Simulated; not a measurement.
Runs of the program on TePb. It takes space group Fm-3m (No. 225, cubic). The conventional cell has a = 6.462 Å, b = 6.462 Å, c = 6.462 Å, α = 90.00°, β = 90.00°, γ = 90.00°. Pb (site symmetry m-3m) has 6 Te at 3.23 Å as nearest neighbours. Te (site symmetry m-3m) has 6 Pb at 3.23 Å as nearest neighbours.

```csv
task,level,cell,smearing,pressure (GPa),relaxed volume (Å³/atom)
relaxation of cell and atoms,RPBE+D4,relaxed,fermi-dirac 0.05 eV,0.0,33.73
relaxation of cell and atoms,PBEsol+D3(BJ),relaxed,fermi-dirac 0.05 eV,0.0,(a)
relaxation of cell and atoms,PBE+D4,relaxed,fermi-dirac 0.05 eV,0.0,33.89
relaxation of cell and atoms,RPBE+D3(BJ),relaxed,fermi-dirac 0.05 eV,0.0,26.98
single point,PBE,as given,gaussian 0.026 eV,(b),-
```

Alike in all rows: potentials or basis built-in PAW; no spin polarisation; k mesh 7 × 7 × 7; cutoff (eV) 420.

Estimate the missing entries.

(a) 31.99; (b) 2.1.

Caveats: the plane-wave basis is chosen anew once the cell has moved, so the energies of steps on either side of that aren't comparable (some runs); the PAW data sets come from PBE, with cores solved anew for the run's functional, which leaves a small shift of forces and pressure (some runs); the volume moved by over 15 % (some runs); the volume moved by -20 % from the deposited cell, more than functionals usually miss (some runs).

Wall times with 2 atoms in the input: PBE single point, 2.4 s; RPBE+D4 cell relaxation, 3.9 s; PBE+D4 cell relaxation, 5.4 s; PBEsol+D3(BJ) cell relaxation, 8.6 s; RPBE+D3(BJ) cell relaxation, 9.8 s. They ran on 2 threads of Arm Neoverse N1. The times give a sense of scale, and aren't a controlled comparison. The hosts were shared with other jobs. The program was a development build.
